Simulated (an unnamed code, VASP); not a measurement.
One calculation of MoS2, two programs

```xyz
6
Lattice="3.1222 0.0000 0.0000 -1.5611 2.7039 0.0000 0.0000 0.0000 11.2003" Properties=species:S:1:pos:R:3 pbc="T T T"
Mo    0.0000    1.8026    2.8001
Mo    1.5611    0.9013    8.4002
S     0.0000    1.8026    7.0113
S     1.5611    0.9013    1.4112
S     0.0000    1.8026    9.7891
S     1.5611    0.9013    4.1890
```

Alike in both runs: task single point; functional PBEsol; k mesh 12 × 12 × 4; no spin polarisation.

|  | VASP | unnamed code |
| --- | --- | --- |
| version | VASP 6.6.1 | unnamed code |
| potentials or method | VASP PAW PBE potentials, release 64 (Mo_sv, S) | scalar-relativistic, plane waves, PAW |
| plane-wave cutoff (eV) | 520 | 420 |
| occupations | methfessel-paxton of order 1, width 0.2 eV | cold, width 0.2 eV |
| valence electrons in the cell | 52 | 52 |

|  | VASP | unnamed code | unnamed code less VASP |
| --- | --- | --- | --- |
| gap on the k mesh at the Fermi level (eV) | none | none | - |
| pressure (GPa) | 27.2 | 27.3 | +0.09 |
| largest component of the traceless stress (GPa) | 15.23 | 15.19 | -0.037 |
| rms of the force components (eV/Å) | 1.924 | 1.927 | +0.0035 |

Atom by atom the forces differ by 0.004 eV/Å (rms over components). A gap of «none» marks a metal or a gap that the smearing closes.

Caveats: so large a pressure means that the cell lies far from this level's equilibrium, or that cutoff or potentials fall short (VASP); the potentials were made for another functional, which shifts forces and pressure (VASP).

Time and hardware:

- unnamed code: 3.1 s of wall time on 2 threads of an AMD EPYC 7R43 (Zen 3), started by `dft run input.yaml --threads 2 --pin off --max-ram 4096MiB --backend cpu --events-out ev --progress --plain --runs-dir out`.

Each time is that of a single run on a shared host, so it is rough. A run may also have computed things that aren't shown. The unnamed code was a development build.
